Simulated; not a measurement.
A run of the program:

The input input.yaml:

```yaml
crystal:
  lattice:
    - [3.2671707815, 0.0, 0.0]
    - [-1.6335853908, 2.8294528953, 0.0]
    - [0.0, 0.0, 3.21706211]
  atoms:
    - { symbol: Ti, position: [0.6666666667, 0.3333333333, 0.0] }
    - { symbol: S, position: [0.0, 0.0, 0.5] }
kpoints:
  mp_grid: { grid: [7, 7, 6] }
scf:
  occupations: { method: fermi_dirac, width: 0.05 }
hamiltonian:
  xc: pbe
  pseudopotentials: { kind: all_electron, lapw: { basis_error: 0.002 } }
output:
  forces: true
  stress: true
elastic:
  mode: relaxed_ion
  stencil: two_point
```

Potentials or basis: all-electron LAPW, scalar-relativistic.

Run with:

```sh
$ dft run input.yaml --threads 1 --pin off --max-ram 3072MiB --backend cpu --events-out ev --progress --plain --runs-dir out
```

Hardware: 1 thread of Intel(R) Xeon(R) Processor @ 2.50GHz (Skylake/Cascade Lake) (shared host).

**Question.** Estimate the wall time of this run.

**Answer.** Wall time 4.5 min on 1 thread of Intel(R) Xeon(R) Processor @ 2.50GHz (Skylake/Cascade Lake) (shared host), peak memory 0.35 GiB. Counts: scf iterations 108, plane waves 231, k points 32, bands 17, ion steps 10.
